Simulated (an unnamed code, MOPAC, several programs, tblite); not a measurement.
# What each method gives for CsLuS2 (P6_3/mmc)

CsLuS2 (P6_3/mmc) from a database structure, relaxed with r2SCAN in the unnamed code, was computed with several methods. It is hexagonal, P6_3/mmc (No. 194); conventional cell a = 3.998 Å, c = 16.040 Å, 27.75 Å³ an atom. Cs has 6 S at 3.46 Å; Lu has 6 S at 2.72 Å; S has 3 Lu at 2.72 Å and 3 Cs at 3.46 Å. Calculated for a static, non-magnetic cell.

Space group P6_3/mmc (No. 194). a = 3.998 Å, b = 3.998 Å, c = 16.040 Å, α = 90.00°, β = 90.00°, γ = 120.00°

| atom | site | symmetry | x | y | z |
| --- | --- | --- | --- | --- | --- |
| Cs | 2c | -6m2 | 0.3333 | 0.6667 | 0.2500 |
| Lu | 2a | -3m. | 0.0000 | 0.0000 | 0.5000 |
| S | 4f | 3m. | 0.3333 | 0.6667 | 0.9105 |

Gaps and times are for a single point on this cell; volume and bulk modulus come from each method's own relaxation or energy curve at fixed shape, which is too stiff where a cell has free coordinates or axes. Times are rough, from shared hosts (Arm Neoverse V2), and each method has its own mesh and cell size. A double dagger marks a value from a curve with shape and coordinates held. GFN1-xTB (tblite) and PM7 (MOPAC): levels, charges or heat of formation failed a check of plausibility, so no values are given. PM6 (MOPAC), PM7 (MOPAC), GFN1-xTB (tblite), GFN2-xTB (tblite) treat a cluster of cells at its zone centre, which samples few k points: where these miss a band edge, the gap comes out too large for that reason alone. Gaps from k meshes are read at a limited set of points (mesh, symmetry points, PBE's band edges), so each method's own least gap may be somewhat smaller. xTB and the PM methods were fitted mostly to molecules, and can miss a solid's gap by electronvolts. d marks a direct gap, i an indirect one (no mark: not told apart), a dash a value that wasn't computed or didn't pass its checks.

| method | kind | gap (eV) | own volume (Å³/atom) | bulk modulus (GPa) | atoms computed | processor time |
| --- | --- | --- | --- | --- | --- | --- |
| light PBE (260 eV, its own mesh) | light plane-wave | 2.14 i | – | – | 8 | 4.8 s |
| GFN1-xTB (tblite) | tight binding | – | – | – | 72 | – |
| GFN2-xTB (tblite) | tight binding | 1.49 | 28.28‡ | 26‡ | 72 | – |
| PM7 (MOPAC) | semi-empirical | – | – | – | 72 | – |
| PBE | semilocal | 2.13 i | 28.16 | 50‡ | 8 | 35 s |
| PM6 (MOPAC) | semi-empirical | 7.61 | – | – | 72 | – |
| r2SCAN | semilocal | 2.51 i | 27.75 | 55‡ | 8 | 69 s |

Against r2SCAN (2.51 eV) the nearest gap at the points sampled is that of light PBE (260 eV, its own mesh) (-0.38 eV) and the farthest that of PM6 (MOPAC) (+5.10 eV). r2SCAN is only a yardstick of convenience: semilocal gaps usually lie below measured ones, which GLLB-SC and hybrids aim to mend.

Volumes against r2SCAN's: PBE +1.5 %.

Runs without a result: GLLB-SC (GPAW) (single point).

Spin-orbit coupling is left out.
